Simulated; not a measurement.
In₂Te₃: computed properties

These are results of an electronic-structure code, DFT PBE, scalar-relativistic, plane waves, PAW, not measurements.

Cutoff 420 eV; k points 9×9×9 on the computed 5-atom cell (Γ-centred); Gaussian smearing, width 0.10 eV; no spin polarisation.

The structure is relaxed at this level of theory with its symmetry kept. Whether it is the stable form of this composition wasn't checked.

```
In Te
1.0
     2.17113    1.25350    9.77464
    -2.17113    1.25350    9.77464
     0.00000   -2.50701    9.77464
In Te
2 3
Direct
  0.59964 0.59964 0.59964
  0.40036 0.40036 0.40036
  0.21487 0.21487 0.21487
  0.78513 0.78513 0.78513
  0.00000 0.00000 0.00000
```

- Space group: R-3m (No. 166)
- Volume per atom: 31.92 Å³
- Formation energy from the elements' standard states (uncorrected): -0.246 eV/atom
- Kohn–Sham band gap: none (metal)
- Density of states at the Fermi level: 1.17 states/eV per cell
- Löwdin character within 0.5 eV of the Fermi level: Te 5p 77 %, In 5s 10 %, In 5p 10 %
- Bader charges (e): In (2 in the cell) 0.72, Te (2 in the cell) -0.43, Te (1 in the cell) -0.59

Spin-orbit coupling is left out, which matters for the bands of heavy elements.

Closed-shell ions balance this formula, so the missing gap can be the error of a semilocal functional.

Cost: 9 runs of about 13 core-minutes in all, on AMD EPYC 9R45 (Zen 5) (shared hosts).